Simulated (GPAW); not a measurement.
## YAu in GPAW: convergence with bands over the usual count

Input of the first run (bands over the usual count 0.72); the others differ in this setting and in those tied to it:

The input run.py:

```python
from ase.dft.bandgap import bandgap
from ase.io import read, write
from ase.units import GPa
from gpaw import GPAW, PW

atoms = read('POSCAR')

calc = GPAW(mode=PW(600),
            xc='LDA',
            kpts={'size': (8, 8, 8), 'gamma': True},
            occupations={'name': 'fermi-dirac', 'width': 0.05},
            nbands=17,
            convergence={'density': 1e-05, 'energy': 1e-05},
            maxiter=100,
            txt='gpaw.txt')
atoms.calc = calc
energy = atoms.get_potential_energy()
forces = atoms.get_forces()
stress = atoms.get_stress()
calc.write('gs.gpw')
write('result.traj', atoms)
print(f'Energy: {energy:.6f} eV')
print('Forces (eV/A):')
print(forces.round(4))
print('Stress (GPa):', (stress / GPa).round(3))
print('Fermi level:', round(calc.get_fermi_level(), 4), 'eV')
print(f'Gap: {bandgap(calc)[0]:.4f} eV, direct: {bandgap(calc, direct=True)[0]:.4f} eV')
```

File POSCAR:

```
YAu
1.0
    3.5590000000      0.0000000000      0.0000000000
    0.0000000000      3.5590000000      0.0000000000
    0.0000000000      0.0000000000      3.5590000000
Au Y
1 1
Direct
    0.0000000000      0.0000000000      0.0000000000
    0.5000000000      0.5000000000      0.5000000000
```

Potentials or basis: the program's PAW data sets (release 1.2.1) made for this functional, pw.

The run is started by

```console
$ OMP_NUM_THREADS=1 python run.py
```

Hardware: 1 thread of Arm Neoverse V1, on a shared host.

```csv
bands over the usual count,"energy less the tightest run, at zero smearing (meV/atom)",SCF cycles,CPU time (s),peak memory (GiB)
0.72,0.00,11,19,0.16
0.8,0.00,11,22,0.16
0.9,0.00,11,23,0.16
1,0.00,11,26,0.17
1.3,0.00,11,34,0.17
1.7,0.00,11,44,0.18
2.5,0.00,10,63,0.2
```

Against the tightest run, the energy stays within 1 meV/atom from 0.72 on. The tightest run that finished is the yardstick and may itself not be fully converged.

Caveat, for the tightest run too: with these Cu and Au data sets, volumes or pressures lay over 1.5 % or 2 GPa off other programs in two to four cells of ten. Spin-orbit coupling is left out, which matters for the levels of Au.
